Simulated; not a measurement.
**BiSe: single point with BLYP+D4**

Crystal: BiSe.

```xyz
2
Lattice="0.0000 3.0728 3.0728 3.0728 0.0000 3.0728 3.0728 3.0728 0.0000" Properties=species:S:1:pos:R:3 pbc="T T T"
Bi    0.0000    0.0000    0.0000
Se    3.0728    3.0728    3.0728
```

Measurements of this composition are mostly on another form, of space group No. 164.

The cell isn't the ideal one: volume scaled by 1.08.

| Property | Result |
| --- | --- |
| Program | unnamed code |
| Task | single point |
| Functional | BLYP |
| Dispersion | D4 |
| Potentials or basis | built-in PAW |
| Cutoff | 420 eV (not typed: the program's choice for these potentials) |
| k mesh | 8 × 8 × 8 |
| Occupations | methfessel-paxton, width 0.05 eV |
| Spin | spin-orbit coupling, no magnetisation |

The pressure is 1.1 GPa. The band gap on the k mesh is none (metal or under the smearing width).

Levels at points of the mesh, in eV from the Fermi level:
| k point | band 26 | band 27 | band 28 | band 29 | band 30 | band 31 | band 32 | band 33 | band 34 | band 35 |
| --- | --- | --- | --- | --- | --- | --- | --- | --- | --- | --- |
| (0.00, 0.00, 0.00) | -3.28 | -2.37 | -2.37 | -2.37 | -2.37 | 1.09 | 1.09 | 3.57 | 3.57 | 3.57 |
| (0.00, 0.00, -0.50) | -2.24 | -1.99 | -1.99 | -1.79 | -1.79 | -1.28 | -1.28 | 0.02 | 0.02 | 0.74 |
| (0.00, -0.50, -0.50) | -5.75 | -4.32 | -4.32 | -3.72 | -3.72 | 2.72 | 2.72 | 3.30 | 3.30 | 4.56 |

Wall time 17 s on 1 thread of Arm Neoverse V1, on a shared host, peak memory 0.5 GiB.

Caveat: pairwise dispersion overbinds metals, which lowers pressure and volume; the PAW data sets come from PBE, with cores solved anew for the run's functional, which leaves a small shift of forces and pressure.
